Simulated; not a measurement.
BAsO₄: enthalpy under pressure, worked through

Level of theory: DFT r2SCAN, scalar-relativistic, plane waves, PAW. Settings: 500 eV cutoff, 8×8×8 k-mesh, Gaussian smearing of 0.02 eV, no spin polarisation.

The relaxed crystal:

```xyz
6
Lattice="-2.2428 2.2428 3.4068 2.2428 -2.2428 3.4068 2.2428 2.2428 -3.4068" Properties=species:S:1:pos:R:3 pbc="T T T"
B     0.0000    2.2428    1.7034
As    0.0000    0.0000    0.0000
O     0.7082    1.2357    0.9028
O    -1.0071    1.5346    2.5040
O     1.5346    1.0071    4.3096
O     3.2499    0.7082   -0.9028
```

Cell and atoms were relaxed at each target pressure within the start's symmetry (I-4), at zero temperature; other phases can be more stable under pressure. H = E + PV with P the target; E is the free energy at the smearing used, whose derivative the pressure is, per atom and counted from zero pressure. The mesh named is that at zero pressure; some other pressures ran on another.

| P (GPa) | V (Å³/atom) | E − E0 (meV) | H − H0 (meV) |
| --- | --- | --- | --- |
| 0 | 11.424 | 0.0 | 0.0 |
| 1 | 11.230 | 0.6 | 70.7 |
| 4 | 10.704 | 8.6 | 275.8 |
| 12 | 9.667 | 58.7 | 782.8 |
| 25 | 8.618 | 175.5 | 1520.1 |
| 50 | 7.643 | 393.5 | 2778.8 |
| 90 | 6.852 | 729.7 | 4578.8 |

Question: Thermodynamics gives dH/dP = V along a relaxed path. Integrate V over P by the trapezoid rule and compare with the computed enthalpies.

Answer: With 1 eV/Å³ = 160.22 GPa, each step adds the mean volume times ΔP / 160.22:
```csv
P (GPa),∫V dP (meV),H − H0 (meV),difference (meV)
1,70.7,70.7,0.0
4,276.0,275.8,0.2
12,784.6,782.8,1.9
25,1526.5,1520.1,6.3
50,2795.1,2778.8,16.3
90,4604.6,4578.8,25.8
```

V(P) curves upward, so the trapezoid rule runs high; integrating a smooth curve through the same points (P as a polynomial of degree 4 in ln V) puts that excess at about 26.0 meV at 90 GPa, against the 25.8 meV found.

Question: At 90 GPa, how much of the enthalpy change is stored energy and how much is the PV term?

Answer: E rises by 730 meV/atom and PV is 90 × 6.852 / 160.22 = 3849 meV/atom, so PV makes 84 % of ΔH. So between rival structures at high pressure a small difference in volume can outweigh the difference in energy: 1 % of this volume is worth 38.5 meV/atom at this pressure.

Question: What bulk modulus do the lowest pressures give?

Answer: From the pressures that the runs reached, -0.97 GPa (11.635 Å³) and 0.95 GPa (11.230 Å³), B = −ΔP/Δln V = 1.92 / 0.0354 = 54 GPa, a mean over that range.

Question: The gap is 5.493 eV at -0.97 GPa and 5.548 eV at 0.95 GPa. What pressure coefficient and volume deformation potential follow?

Answer: dE_g/dP = 28.2 meV/GPa, and a_V = dE_g/d ln V = −B dE_g/dP = -1.53 eV. If the edges move to other points of the zone within the range, this is a mean of two slopes. Gaps are generalised Kohn–Sham gaps over the whole zone.

Timing: 15 of the runs behind this (inputs of 6 atoms) took 46 s to 4.5 min of wall time each (median 2.4 min), on one thread of Arm Neoverse V1. Of these: r2SCAN cell relaxation, 2.4 min. Launch command: `dft run input.yaml --threads 1 --pin off --max-ram 2560MiB --backend cpu --events-out ev --progress --plain --runs-dir out`. The hosts were shared with other jobs. The program was a development build.
